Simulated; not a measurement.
A run of the program is set up as follows.

Contents of input.yaml:

```yaml
crystal:
  lattice:
    - [-2.139, 2.139, 4.915]
    - [2.139, -2.139, 4.915]
    - [2.139, 2.139, -4.915]
  atoms:
    - { symbol: Ir, position: [0.6553, 0.6553, 0.0] }
    - { symbol: La, position: [0.0, 0.0, 0.0] }
    - { symbol: Si, position: [0.4112, 0.4112, 0.0] }
    - { symbol: Si, position: [0.2615, 0.7615, 0.5] }
    - { symbol: Si, position: [0.7615, 0.2615, 0.5] }
hamiltonian:
  xc: pbesol
  pseudopotentials: { kind: paw }
  hubbard:
    sites:
      - { species: Ir, l: d, u_eff: 5.0 }
      - { species: La, l: f, u_eff: 5.0 }
kpoints:
  mp_grid: { grid: [9, 9, 9] }
scf:
  occupations: { method: fermi_dirac, width: 0.05 }
output:
  forces: true
  stress: true
  eigenvalues: true
relax:
  f_tol: 0.01
  max_steps: 40
  cell: { stress_tol: 0.05 }
```

Potentials or basis: built-in PAW.

Launch:

```bash
$ dft run input.yaml --threads 2 --pin off --max-ram 5632MiB --backend cpu --events-out ev --progress --plain --runs-dir out
```

Q: What does it give for the space group after relaxing (to 0.05 Å)?

A: I4mm (No. 107).

Q: Estimate the relaxed volume.

A: 17.86 Å³/atom.

Forces in eV/Å, atoms in the order of the input:
```
Ir   0.000  0.000 -0.007
La   0.000  0.000 -0.006
Si   0.000  0.000  0.006
Si   0.000  0.000  0.003
Si   0.000  0.000  0.003
```

Caveat: the magnetic or orbital state may not be the lowest; the plane-wave basis is chosen anew once the cell has moved, so the energies of steps on either side of that aren't comparable; U without spin polarisation on a metal has little footing; the PAW data sets come from PBE, with cores solved anew for the run's functional, which leaves a small shift of forces and pressure; the U is typed as a test and isn't derived for this compound. Spin-orbit coupling is left out, which matters for the levels of Ir, La.

Time and hardware: the PBEsol+U cell relaxation behind this (5 atoms in its input) took 75 s of wall time on 2 threads of Arm Neoverse V1, with a peak memory of 0.63 GiB. The host was shared with other jobs. The program was a development build.
